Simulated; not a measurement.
# Density of states of SnSb

```
Sn Sb
1.0
     3.50200    0.00000    0.00000
     0.00000    3.50200    0.00000
     0.00000    0.00000    3.50200
Sn Sb
1 1
Direct
  0.50000 0.50000 0.50000
  0.00000 0.00000 0.00000
```

The geometry is COD entry 1538645, unchecked; take it as a test cell.

No spin–orbit coupling, which matters for the heavy atoms here.

Theory: DFT, PBEsol, all-electron LAPW, scalar-relativistic.

Numerical set-up: a Γ-centred 9×9×9 k mesh, Fermi–Dirac smearing of 0.05 eV, basis error target 0.25 meV/atom, no spin polarisation.

States per eV and cell, averaged over 0.4 eV, from -9.6 to -1.4 eV, with energies (bin centres) from the Fermi level; empty bins are left out. 

```json
{"E (eV)": "-9.5", "total": "0.57"}
{"E (eV)": "-9.1", "total": "0.54"}
{"E (eV)": "-8.7", "total": "0.53"}
{"E (eV)": "-8.3", "total": "0.62"}
{"E (eV)": "-7.9", "total": "0.75"}
{"E (eV)": "-7.5", "total": "0.89"}
{"E (eV)": "-7.1", "total": "0.72"}
{"E (eV)": "-6.7", "total": "0.49"}
{"E (eV)": "-6.3", "total": "0.41"}
{"E (eV)": "-5.9", "total": "0.39"}
{"E (eV)": "-5.5", "total": "0.47"}
{"E (eV)": "-5.1", "total": "0.64"}
{"E (eV)": "-4.7", "total": "0.87"}
{"E (eV)": "-4.3", "total": "1.00"}
{"E (eV)": "-3.9", "total": "0.90"}
{"E (eV)": "-3.5", "total": "0.82"}
{"E (eV)": "-3.1", "total": "0.89"}
{"E (eV)": "-2.7", "total": "0.93"}
{"E (eV)": "-2.3", "total": "0.81"}
{"E (eV)": "-1.9", "total": "0.94"}
{"E (eV)": "-1.5", "total": "1.12"}
```

The run behind this (2 atoms in its input) took 56 s of wall time on one thread of Arm Neoverse N1, with a peak memory of 0.35 GiB. Command: `dft run input.yaml --threads 1 --pin off --max-ram 3072MiB --backend cpu --events-out ev --progress --plain --runs-dir out`. The host was shared, and the program was a development build.
